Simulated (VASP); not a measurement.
# MgO2 (Pa-3) in VASP: a series of runs

The runs below take MgO2 through relaxation of cell and atoms, single point, with revPBE+D4, PBE.

All numbers are computed with VASP 6.6.1; they aren't measurements. Logs are shortened: lines on timing, memory, paths and dates and some standing lists are left out, and cuts for length are marked.

## (1) The crystal as given

It takes space group Pa-3 (No. 205, cubic). Conventional cell: a = 4.829 Å, b = 4.829 Å, c = 4.829 Å, α = 90.00°, β = 90.00°, γ = 90.00°. Mg (site symmetry -3) is surrounded by 6 O at 2.07 Å. O (site symmetry 3) has 1 O at 1.50 Å as nearest neighbours.

The cell is a database's computed one.

## (2) Relaxation of cell and atoms, revPBE+D4

The input, INCAR:

```
ALGO = Normal ; EDIFF = 1E-7
EDIFFG = -0.02 ; ENCUT = 600
GGA = RE ; IBRION = 2
ISIF = 3 ; ISMEAR = -1
IVDW = 13 ; LASPH = T
LCHARG = F ; LREAL = F
LWAVE = F ; NELM = 80
NSW = 60 ; PREC = Accurate
SIGMA = 0.05
```

The input, KPOINTS:

```
k-points
0
Gamma
  6 6 6
```

The input, POSCAR:

```
MgO2
1.0
    4.8286124700      0.0000000000      0.0000000000
    0.0000000000      4.8286124700      0.0000000000
    0.0000000000      0.0000000000      4.8286124700
Mg O
4 8
Direct
    0.0000000000      0.0000000000      0.0000000000
    0.5000000000      0.0000000000      0.5000000000
    0.5000000000      0.5000000000      0.0000000000
    0.0000000000      0.5000000000      0.5000000000
    0.5894244400      0.9105755600      0.0894244400
    0.9105755600      0.0894244400      0.5894244400
    0.0894244400      0.5894244400      0.9105755600
    0.4105755600      0.4105755600      0.4105755600
    0.5894244400      0.5894244400      0.5894244400
    0.9105755600      0.4105755600      0.0894244400
    0.0894244400      0.9105755600      0.4105755600
    0.4105755600      0.0894244400      0.9105755600
```

Potentials or basis: VASP PAW PBE potentials, release 64 (Mg, O).

Command:

```
$ cat potpaw_PBE.64/Mg/POTCAR potpaw_PBE.64/O/POTCAR > POTCAR
$ mpirun -np 1 vasp_std > vasp.out
```

OUTCAR:

```text
EDIFF = 1E-7
   EDIFFG = -0.02
   ENCUT = 600
   GGA = RE
   IBRION = 2
   ISIF = 3
   ISMEAR = -1
   IVDW = 13
   LASPH = T
   LREAL = F
   NELM = 80
   NSW = 60
   PREC = Accurate

 ion  position               nearest neighbor table
   1  0.000  0.000  0.000-   5 2.07   6 2.07   7 2.07  10 2.07  11 2.07  12 2.07   2 3.41   3 3.41
                             4 3.41   2 3.41   4 3.41   3 3.41   4 3.41   4 3.41   2 3.41   3 3.41
   2  0.500  0.000  0.500-   5 2.07   6 2.07   8 2.07   9 2.07  11 2.07  12 2.07   1 3.41   3 3.41
                             4 3.41   1 3.41   3 3.41   3 3.41   4 3.41   3 3.41   1 3.41   4 3.41
   3  0.500  0.500  0.000-   5 2.07   7 2.07   8 2.07   9 2.07  10 2.07  12 2.07   1 3.41   2 3.41
                             4 3.41   2 3.41   4 3.41   1 3.41   2 3.41   2 3.41   1 3.41   4 3.41
   4  0.000  0.500  0.500-   6 2.07   7 2.07   8 2.07   9 2.07  10 2.07  11 2.07   1 3.41   2 3.41
                             3 3.41   1 3.41   3 3.41   1 3.41   2 3.41   1 3.41   2 3.41   3 3.41
   5  0.589  0.911  0.089-  12 1.50   2 2.07   3 2.07   1 2.07
   6  0.911  0.089  0.589-  11 1.50   2 2.07   4 2.07   1 2.07
   7  0.089  0.589  0.911-  10 1.50   3 2.07   4 2.07   1 2.07
   8  0.411  0.411  0.411-   9 1.50   3 2.07   4 2.07   2 2.07
   9  0.589  0.589  0.589-   8 1.50   3 2.07   4 2.07   2 2.07
  10  0.911  0.411  0.089-   7 1.50   3 2.07   4 2.07   1 2.07
  11  0.089  0.911  0.411-   6 1.50   2 2.07   4 2.07   1 2.07
  12  0.411  0.089  0.911-   5 1.50   2 2.07   3 2.07   1 2.07

  LATTYP: Found a simple cubic cell.
 ALAT       =     4.8286124700

  Lattice vectors:

 A1 = (   4.8286124700,   0.0000000000,   0.0000000000)
 A2 = (   0.0000000000,   4.8286124700,   0.0000000000)
 A3 = (   0.0000000000,   0.0000000000,   4.8286124700)

Analysis of symmetry for initial positions (statically):
=====================================================================
 Subroutine PRICEL returns:
 Original cell was already a primitive cell.

 Routine SETGRP: Setting up the symmetry group for a
 simple cubic supercell.

 Subroutine GETGRP returns: Found 24 space group operations
 (whereof  6 operations were pure point group operations)
 out of a pool of 48 trial point group operations.

The static configuration has the point symmetry S_6 .
 The point group associated with its full space group is T_h .

Analysis of symmetry for dynamics (positions and initial velocities):
=====================================================================
 Subroutine PRICEL returns:
 Original cell was already a primitive cell.

 Routine SETGRP: Setting up the symmetry group for a
 simple cubic supercell.

 Subroutine GETGRP returns: Found 24 space group operations
 (whereof  6 operations were pure point group operations)
 out of a pool of 48 trial point group operations.

The dynamic configuration has the point symmetry S_6 .
 The point group associated with its full space group is T_h .

 Subroutine INISYM returns: Found 24 space group operations
 (whereof  6 operations are pure point group operations),
 and found     1 'primitive' translations

----------------------------------------------------------------------------------------

                                     Primitive cell

  volume of cell :     112.5815

  direct lattice vectors                    reciprocal lattice vectors
     4.828612470  0.000000000  0.000000000     0.207098831  0.000000000  0.000000000
     0.000000000  4.828612470  0.000000000     0.000000000  0.207098831  0.000000000
     0.000000000  0.000000000  4.828612470     0.000000000  0.000000000  0.207098831

  length of vectors
     4.828612470  4.828612470  4.828612470     0.207098831  0.207098831  0.207098831

  position of ions in fractional coordinates (direct lattice)
     0.000000000  0.000000000  0.000000000
     0.500000000  0.000000000  0.500000000
     0.500000000  0.500000000  0.000000000
     0.000000000  0.500000000  0.500000000
     0.589424440  0.910575560  0.089424440
     0.910575560  0.089424440  0.589424440
     0.089424440  0.589424440  0.910575560
     0.410575560  0.410575560  0.410575560
     0.589424440  0.589424440  0.589424440
     0.910575560  0.410575560  0.089424440
     0.089424440  0.910575560  0.410575560
     0.410575560  0.089424440  0.910575560

  ion indices of the primitive-cell ions
   primitive index   ion index
                 1           1
                 2           2
                 3           3
                 4           4
                 5           5
                 6           6
                 7           7
                 8           8
                 9           9
                10          10
                11          11
                12          12

----------------------------------------------------------------------------------------

 KPOINTS: k-points

Automatic generation of k-mesh.
 Grid dimensions read from file:
 generate k-points for:    6    6    6

 Generating k-lattice:

  Cartesian coordinates                     Fractional coordinates (reciprocal lattice)
     0.034516472  0.000000000  0.000000000     0.166666667  0.000000000  0.000000000
     0.000000000  0.034516472  0.000000000     0.000000000  0.166666667  0.000000000
     0.000000000  0.000000000  0.034516472     0.000000000  0.000000000  0.166666667

  Length of vectors
     0.034516472  0.034516472  0.034516472

  Shift w.r.t. Gamma in fractional coordinates (k-lattice)
     0.000000000  0.000000000  0.000000000

 Subroutine IBZKPT returns following result:
 ===========================================

 Found     24 irreducible k-points:

 Following reciprocal coordinates:
            Coordinates               Weight
  0.000000  0.000000  0.000000      1.000000
  0.166667  0.000000  0.000000      6.000000
  0.333333  0.000000  0.000000      6.000000
  0.500000  0.000000  0.000000      3.000000
  0.166667  0.166667  0.000000     12.000000
  0.333333  0.166667  0.000000     12.000000
[... 16 lines left out ...]
  0.500000  0.500000  0.333333      6.000000
  0.500000  0.500000  0.500000      1.000000
   k-points           NKPTS =     24   k-points in BZ     NKDIM =     24   number of bands    NBANDS=     35
   number of dos      NEDOS =    301   number of ions     NIONS =     12
   total plane-waves  NPLWV =  64000
   dimension x,y,z NGX =    40 NGY =   40 NGZ =   40
   dimension x,y,z NGXF=    80 NGYF=   80 NGZF=   80
   ions per type =               4   8
   NGX,Y,Z   is equivalent  to a cutoff of  13.77, 13.77, 13.77 a.u.
   NGXF,Y,Z  is equivalent  to a cutoff of  27.54, 27.54, 27.54 a.u.
 SYSTEM =  unknown system
   PREC   = accura    normal or accurate (medium, high low for compatibility)
   ISTART =      0    job   : 0-new  1-cont  2-samecut
   ICHARG =      2    charge: 1-file 2-atom 10-const
   ISPIN  =      1    spin polarized calculation?
   LNONCOLLINEAR =      F non collinear calculations
   LSORBIT =      F    spin-orbit coupling
   LASPH  =      T    aspherical Exc in radial PAW
   ENCUT  =  600.0 eV  44.10 Ry    6.64 a.u.   9.64  9.64  9.64*2*pi/ulx,y,z
   NELM   =     80;   NELMIN=  2; NELMDL= -5     # of ELM steps
   EDIFF  = 0.1E-06   stopping-criterion for ELM
   LREAL  =      F    real-space projection
   EDIFFG = -.2E-01   stopping-criterion for IOM
   NSW    =     60    number of steps for IOM
   IBRION =      2    ionic relax: 0-MD 1-quasi-New 2-CG
   NFREE  =      1    steps in history (QN), initial steepest desc. (CG)
   ISIF   =      3    stress and relaxation
   ISYM   =      2    0-nonsym 1-usesym 2-fastsym
   POTIM  = 0.5000    time-step for ionic-motion
   TEBEG  =    0.0;   TEEND  =   0.0 temperature during run
   PSTRESS=    0.0 pullay stress
   NELECT =      56.0000    total number of electrons
   NUPDOWN=      -1.0000    fix difference up-down
   EMIN   =  10.00;   EMAX   =-10.00  energy-range for DOS
   EFERMI =   0.00;   METHOD = LEGACY
   ISMEAR =    -1;   SIGMA  =   0.05  broadening in eV -4-tet -1-fermi 0-gaus
   EFERMI_NEDOS =   21; number of points for ismear=-14 and -15
   IALGO  =     38    algorithm
   IMIX   =      4    mixing-type and parameters
     AMIX     =   0.40;   BMIX     =  1.00
     AMIX_MAG =   1.60;   BMIX_MAG =  1.00
  volume/ion in A,a.u.               =       9.38        63.31
  Fermi-wavevector in a.u.,A,eV,Ry     =   1.297125  2.451211 22.892254  1.682533
  Thomas-Fermi vector in A             =   2.428537
   LORBIT       =      0    0 simple, 1 ext, 2 COOP (PROOUT), +10 PAW based schemes
   GGA     = RE    functional components
   LHFCALC =     F    Hartree Fock is set to
   AEXX    =    0.0000 exact exchange contribution
   IVDW    =    13    specifies the selected vdW correction
   LEPSILON=     F    determine dielectric tensor
   LRPA    =     F    only Hartree local field effects (RPA)
 conjugate gradient relaxation of ions
 non-spin polarized calculation
  energy-cutoff  :      600.00
  volume of cell :      112.58
 maximum number of plane-waves:      3840
 NGX is ok and might be reduce to    40
   NGX = 19   NGY = 19   NGZ = 19

--------------------------------------- Ionic step        1  -------------------------------------------

 number of electron      55.9999988 magnetization

 Free energy of the ion-electron system (eV)
  ---------------------------------------------------
  ext. energy  EPLUGINS =         0.00000000
  ---------------------------------------------------
  free energy    TOTEN  =       -62.58439777 eV

  energy without entropy =      -62.58439777  energy(sigma->0) =      -62.58439777

------------------------ aborting loop because EDIFF is reached ----------------------------------------

  DFT-D4 for vdW energy calculation

  Edisp (eV):   -3.59139

  FORCE on cell =-STRESS in cart. coord.  units (eV):
  Direction    XX          YY          ZZ          XY          YZ          ZX
  --------------------------------------------------------------------------------------
  -------------------------------------------------------------------------------------
  Total       2.16053     2.16053     2.16053     0.00000     0.00000    -0.00000
  in kB      30.74711    30.74711    30.74711     0.00000     0.00000    -0.00000
  external pressure =       30.75 kB  Pullay stress =        0.00 kB
[... 131 lines left out ...]
  energy  without entropy=      -66.1960248773  energy(sigma->0) =      -66.19602488

--------------------------------------- Ionic step        4  -------------------------------------------

 number of electron      55.9999976 magnetization

 Free energy of the ion-electron system (eV)
  ---------------------------------------------------
  ext. energy  EPLUGINS =         0.00000000
  ---------------------------------------------------
  free energy    TOTEN  =       -62.68866919 eV

  energy without entropy =      -62.68866919  energy(sigma->0) =      -62.68866919

 E-fermi :   4.0497     XC(G=0): -10.4607

 val. band max:        2.8833039916   @ k =   0.0000   0.0000   0.0000
 cond. band min:       6.7650650718   @ k =   0.3333   0.1667   0.1667
 fundamental gap:      3.8817610802
 Fermi energy:         4.0497472232

 k-point     1 :       0.0000    0.0000    0.0000
  band No.  band energies     occupation
      1     -18.0734      2.00000
      2     -17.2989      2.00000
      3     -17.2989      2.00000
      4     -17.2989      2.00000
      5     -11.9290      2.00000
      6     -11.9290      2.00000
[... 944 lines left out ...]
  FREE ENERGIE OF THE ION-ELECTRON SYSTEM (eV)
  ---------------------------------------------------
  free  energy   TOTEN  =       -66.1991684301 eV

  energy  without entropy=      -66.1991684300  energy(sigma->0) =      -66.19916843

 reached required accuracy - stopping structural energy minimisation
```

Run time: 5.2 min. Hardware: 1 thread of Intel Xeon Platinum 8375C at 2.90GHz (Ice Lake), shared host; peak memory 0.3 GiB.

What came out:

```yaml
Free_energy: -66.1992 eV
Relaxed_volume: 9.58 Å³/atom
Relaxed_cell: a = 4.863 Å, b = 4.863 Å, c = 4.863 Å, α = 90.00°, β = 90.00°, γ = 90.00°
Space_group_after_relaxing_to_0.05_Å: Pa-3 (No. 205)
Energy_gained_by_relaxing: 1.9 meV/atom
Ionic_steps: 4
Pressure_after_relaxing: -0.1 GPa
Largest_force_after_relaxing: 0.019 eV/Å
Band_gap_on_the_k_mesh: 3.88 eV, indirect (least direct gap 4.00 eV)
Dispersion_energy_per_atom: -0.293 eV
```

Forces on the atoms (eV/Å):
```
Mg   0.000  0.000  0.000
Mg   0.000  0.000  0.000
Mg   0.000  0.000  0.000
Mg   0.000  0.000  0.000
O    0.011 -0.011  0.011
O   -0.011  0.011  0.011
O    0.011  0.011 -0.011
O   -0.011 -0.011 -0.011
O    0.011  0.011  0.011
O   -0.011 -0.011  0.011
O    0.011 -0.011 -0.011
O   -0.011  0.011 -0.011
```

The path:
```tsv
step	energy change (eV)	largest force (eV/Å)	pressure (GPa)	volume (Å³)
1	0.0000	0.2395	3.07	112.58
2	-0.0044	0.4193	-1.44	115.54
3	-0.0202	0.1255	0.62	114.13
4	-0.0234	0.0189	-0.12	114.97
```

Final structure:
```
CELL_PARAMETERS angstrom
4.86252 0.00000 0.00000
0.00000 4.86252 0.00000
0.00000 0.00000 4.86252
ATOMIC_POSITIONS crystal
Mg 0.00000 0.00000 0.00000
Mg 0.50000 0.00000 0.50000
Mg 0.50000 0.50000 0.00000
Mg 0.00000 0.50000 0.50000
O 0.58964 0.91036 0.08964
O 0.91036 0.08964 0.58964
O 0.08964 0.58964 0.91036
O 0.41036 0.41036 0.41036
O 0.58964 0.58964 0.58964
O 0.91036 0.41036 0.08964
O 0.08964 0.91036 0.41036
O 0.41036 0.08964 0.91036
```

Caveat: the PAW data sets were made with another functional, which shifts forces and pressure a little. A k mesh can miss the band edges.

## (3) Single point, PBE

The input, INCAR:

```
SYSTEM = MgO2
ALGO     = Normal         ! electronic algorithm
EDIFF    = 1E-6           ! SCF threshold, eV
ENCUT    = 520            ! plane-wave cutoff, eV
GGA      = PE             ! functional
ISIF     = 2              ! what is computed and relaxed
ISMEAR   = 0              ! smearing method
LASPH    = .TRUE.         ! aspherical terms in the spheres
LCHARG   = .TRUE.         ! write CHGCAR
LELF     = .TRUE.         ! ELF
LREAL    = .FALSE.        ! projectors in reciprocal space
LVHAR    = .TRUE.       
LWAVE    = .FALSE.        ! write WAVECAR
NELM     = 60             ! most SCF steps
PREC     = Accurate       ! precision mode
SIGMA    = 0.012          ! smearing width, eV
```

The input, KPOINTS:

```
k-points
0
G
  6 6 6
  0 0 0
```

POSCAR is that of step 2.

Potentials or basis: VASP PAW PBE potentials, release 64 (Mg, O).

Command:

```
$ cat potpaw_PBE.64/Mg/POTCAR potpaw_PBE.64/O/POTCAR > POTCAR
$ mpirun -np 1 vasp_std > vasp.out
```

Run time: 1.9 min. Hardware: 1 thread of Intel Xeon Platinum 8375C at 2.90GHz (Ice Lake), shared host; peak memory 0.23 GiB.

It converged, with:

* Free energy: -66.2059 eV
* Pressure: 5.3 GPa
* Largest force: 0.086 eV/Å
* Band gap on the k mesh: 3.95 eV, indirect (least direct gap 4.08 eV)

Forces in eV/Å, atoms in the order of the input:
```
Mg   0.000  0.000  0.000
Mg   0.000  0.000  0.000
Mg   0.000  0.000  0.000
Mg   0.000  0.000  0.000
O    0.050 -0.050  0.050
O   -0.050  0.050  0.050
O    0.050  0.050 -0.050
O   -0.050 -0.050 -0.050
O    0.050  0.050  0.050
O   -0.050 -0.050  0.050
O    0.050 -0.050 -0.050
O   -0.050  0.050 -0.050
```

Levels at points of the mesh, in eV from the valence-band top:
```tsv
k point	band 26	band 27	band 28	band 29	band 30	band 31
(0.00, 0.00, 0.00)	-0.49	0.00	0.00	4.57	4.58	4.58
(0.50, 0.00, 0.00)	-0.71	-0.12	-0.12	4.01	4.01	4.44
(0.50, 0.50, 0.00)	-0.49	-0.49	-0.49	4.22	4.22	4.22
(0.50, 0.50, 0.50)	-0.56	-0.56	-0.56	4.51	4.51	4.51
```

A k mesh can miss the band edges.

## (4) Single point, PBE

The input, INCAR:

```
PREC     = Accurate       # precision mode
ENCUT    = 520            # plane-wave cutoff, eV
EDIFF    = 1E-7           # SCF threshold, eV
ISMEAR   = 0              # smearing method
SIGMA    = 0.012          # smearing width, eV
LREAL    = F              # projectors in reciprocal space
LASPH    = T              # aspherical terms in the spheres
NELM     = 60             # most SCF steps
ALGO     = Normal         # electronic algorithm
ISIF     = 2              # what is computed and relaxed
LWAVE    = F              # write WAVECAR
LCHARG   = T              # write CHGCAR
GGA      = PE             # functional
LELF     = T              # ELF
LVHAR    = T
```

The input, KPOINTS:

```
Automatic mesh
0
Gamma
  6 6 6
```

POSCAR is that of step 3.

Command:

```
$ cat potpaw_PBE.64/Mg/POTCAR potpaw_PBE.64/O/POTCAR > POTCAR
$ mpirun -np 1 vasp_std > vasp.out
```

Wall time 79 s (1 thread of Intel Xeon Platinum 8488C (Sapphire Rapids), shared host); peak memory 0.23 GiB.

Results (log left out):

```yaml
Free_energy: -66.2059 eV
Pressure: 5.3 GPa
Largest_force: 0.086 eV/Å
Band_gap_on_the_k_mesh: 3.95 eV, indirect (least direct gap 4.08 eV)
```

Forces on the atoms (eV/Å):
```
Mg   0.000  0.000  0.000
Mg   0.000  0.000  0.000
Mg   0.000  0.000  0.000
Mg   0.000  0.000  0.000
O    0.050 -0.050  0.050
O   -0.050  0.050  0.050
O    0.050  0.050 -0.050
O   -0.050 -0.050 -0.050
O    0.050  0.050  0.050
O   -0.050 -0.050  0.050
O    0.050 -0.050 -0.050
O   -0.050  0.050 -0.050
```

Levels at points of the mesh, in eV from the valence-band top:
| k point | band 26 | band 27 | band 28 | band 29 | band 30 | band 31 |
| --- | --- | --- | --- | --- | --- | --- |
| (0.00, 0.00, 0.00) | -0.49 | 0.00 | 0.00 | 4.57 | 4.58 | 4.58 |
| (0.50, 0.00, 0.00) | -0.71 | -0.12 | -0.12 | 4.01 | 4.01 | 4.44 |
| (0.50, 0.50, 0.00) | -0.49 | -0.49 | -0.49 | 4.22 | 4.22 | 4.22 |
| (0.50, 0.50, 0.50) | -0.56 | -0.56 | -0.56 | 4.51 | 4.51 | 4.51 |

## (5) Single point, PBE

The input, INCAR:

```
SYSTEM = MgO2
PREC = Accurate
ENCUT = 520
EDIFF = 1E-6
ISMEAR = 0
SIGMA = 0.015
LREAL = .False.
LASPH = .True.
NELM = 100
ALGO = Fast
ISIF = 2
LWAVE = .False.
LCHARG = .True.
GGA = PE
LELF = .True.
LVHAR = .True.
```

The input, KPOINTS:

```
regular mesh
0
Gamma
  6 6 6
  0 0 0
```

POSCAR is that of step 4.

Command:

```
$ cat potpaw_PBE.64/Mg/POTCAR potpaw_PBE.64/O/POTCAR > POTCAR
$ mpirun -np 1 vasp_std > vasp.out
```

Run time: 1.8 min. Hardware: 1 thread of Intel Xeon Platinum 8488C (Sapphire Rapids), shared host; peak memory 0.24 GiB.

It converged, with:

- Free energy: -66.2059 eV
- Pressure: 5.3 GPa
- Largest force: 0.086 eV/Å
- Band gap on the k mesh: 3.95 eV, indirect (least direct gap 4.08 eV)

Forces on the atoms (eV/Å):
```
Mg   0.000  0.000  0.000
Mg   0.000  0.000  0.000
Mg   0.000  0.000  0.000
Mg   0.000  0.000  0.000
O    0.050 -0.050  0.050
O   -0.050  0.050  0.050
O    0.050  0.050 -0.050
O   -0.050 -0.050 -0.050
O    0.050  0.050  0.050
O   -0.050 -0.050  0.050
O    0.050 -0.050 -0.050
O   -0.050  0.050 -0.050
```

Levels at points of the mesh, in eV from the valence-band top:
```csv
k point,band 24,band 25,band 26,band 27,band 28,band 29,band 30,band 31,band 32,band 33
"(0.00, 0.00, 0.00)",-0.49,-0.49,-0.49,0.00,0.00,4.57,4.58,4.58,4.58,6.58
"(0.50, 0.00, 0.00)",-0.86,-0.71,-0.71,-0.12,-0.12,4.01,4.01,4.44,4.44,8.87
"(0.50, 0.50, 0.00)",-0.67,-0.49,-0.49,-0.49,-0.49,4.22,4.22,4.22,4.22,9.65
"(0.50, 0.50, 0.50)",-0.73,-0.56,-0.56,-0.56,-0.56,4.51,4.51,4.51,4.51,9.55
```

(Part 1 of 2 ends here.)
